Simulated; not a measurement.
Forms of BaZnF₄: one energy to predict

Method: DFT PBE, scalar-relativistic, plane waves, PAW. Settings: cutoff 420 eV, Γ-centred meshes spaced at most about 0.3 Å⁻¹ (2π included), Gaussian smearing. No spin polarisation.

These are static total energies at zero pressure. Rows are sorted by volume; energies count from the lowest form computed. Coordination counts F atoms around Ba and Zn (those within 1.25 times the shortest such distance or 1.15 times the sum of covalent radii; a plus sign parts nearer from farther groups).

| row | form | source | atoms | coordination | V (Å³/atom) | gap on mesh (eV) | ΔE (meV/atom) |
| --- | --- | --- | --- | --- | --- | --- | --- |
| 1 | Cmc2_1 | COD | 12 | Ba 9, Zn 6 | 15.7 | 4.59 | 0 |
| 2 | P2_1 | invented | 12 | Ba 7+1, Zn 5 | 16.9 | 4.74 | 49 |
| 3 | I4/mcm | invented | 12 | Ba 8, Zn 4 | 17.0 | 5.21 | ? |
| 4 | P4/mbm | invented | 12 | Ba 8, Zn 4 | 17.1 | 4.47 | 71 |
| 5 | P4/nbm | invented | 12 | Ba 8, Zn 4 | 17.1 | 5.21 | 9 |
| 6 | Cmmm | invented | 6 | Ba 6, Zn 2+4 | 17.8 | 4.45 | 137 |
| 7 | C2/m | invented | 6 | Ba 6, Zn 4 | 19.4 | 4.23 | 115 |

The cell of row 3:

```
Ba Zn F
1.0
    -3.03276    3.03276    5.56092
     3.03276   -3.03276    5.56092
     3.03276    3.03276   -5.56092
Ba Zn F
2 2 8
Direct
  0.50000 0.50000 0.00000
  0.00000 0.00000 0.00000
  0.75000 0.25000 0.50000
  0.25000 0.75000 0.50000
  0.19497 0.69497 0.15841
  0.30503 0.46344 0.50000
  0.53656 0.03656 0.84159
  0.96344 0.80503 0.50000
  0.69497 0.53656 0.50000
  0.80503 0.30503 0.84159
  0.03656 0.19497 0.50000
  0.46344 0.96344 0.15841
```

Task: How far above the lowest form does the open row lie?

Result: 24 meV/atom, which puts it above row 5 and below row 2. Counting F atoms around Ba and Zn, row 3 has Ba 8, Zn 4 and the lowest form (row 1) has Ba 9, Zn 6.

The lowest form is a structure that the Crystallography Open Database (COD) lists.

Kohn–Sham gaps at this level usually fall short of measured ones. Cells relaxed within their symmetry can be saddle points. Some types were kept out of the candidates beforehand, so the set may lack a known form.
